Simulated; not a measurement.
**Convergence of MnGa4 with the k-point mesh**

Level of theory: DFT PBEsol, scalar-relativistic, plane waves, PAW.

```cif
data_structure
_symmetry_space_group_name_H-M 'P 1'
_symmetry_Int_Tables_number 1
_cell_length_a 4.6967
_cell_length_b 4.7752
_cell_length_c 4.6596
_cell_angle_alpha 109.774
_cell_angle_beta 108.274
_cell_angle_gamma 109.617
_cell_volume 81.17
loop_
_atom_site_label
_atom_site_type_symbol
_atom_site_fract_x
_atom_site_fract_y
_atom_site_fract_z
_atom_site_occupancy
Mn1 Mn 0.97337 0.00827 0.99066 1
Ga1 Ga 0.04358 0.02848 0.52292 1
Ga2 Ga 0.02232 0.49980 0.01768 1
Ga3 Ga 0.51699 0.98148 0.01349 1
Ga4 Ga 0.50934 0.49376 0.47263 1
```

- plane-wave cutoff: 420 eV
- occupation rule: Gaussian smearing, 0.1 eV
- list of starting moments (μB, in atom order): 0.65 0 0 0 0
- check for lower electronic states after the SCF: on

The atoms are held and the k-point mesh is swept. Energies are extrapolated to zero smearing and count from the reference run, 8×8×8. The cell was strained and its atoms displaced at random, so that forces don't vanish. The meshes are Γ-centred. Pressure is positive in compression.

Times are rough; the reference took 6 min on 1 thread of Intel(R) Xeon(R) Platinum 8488C (Sapphire Rapids) (shared host), peak memory 1.3 GiB.

| mesh | ΔE (meV/atom) | P (GPa) | largest change of a force component (eV/Å) | cell moment (μB) | irreducible points | wall time (s) |
| --- | --- | --- | --- | --- | --- | --- |
| 1×1×1 | 2474 | 26.67 | 2.324 | 1.01 | 1 | 6.9 |
| 2×2×2 | -80.1 | 3.82 | 0.198 | 0.25 | 8 | 5.9 |
| 4×4×4 | 3.48 | 6.22 | 0.018 | 0.80 | 36 | 44 |
| 6×6×6 | -1.51 | 5.85 | 0.008 | 0.44 | 112 | 120 |
| 8×8×8 | 0.00 | 6.01 | 0.000 | 0.65 | 260 | 360 |

The check for lower electronic states wasn't made in the run 1×1×1. Moments started parallel; other magnetic orders weren't tried and can lie lower.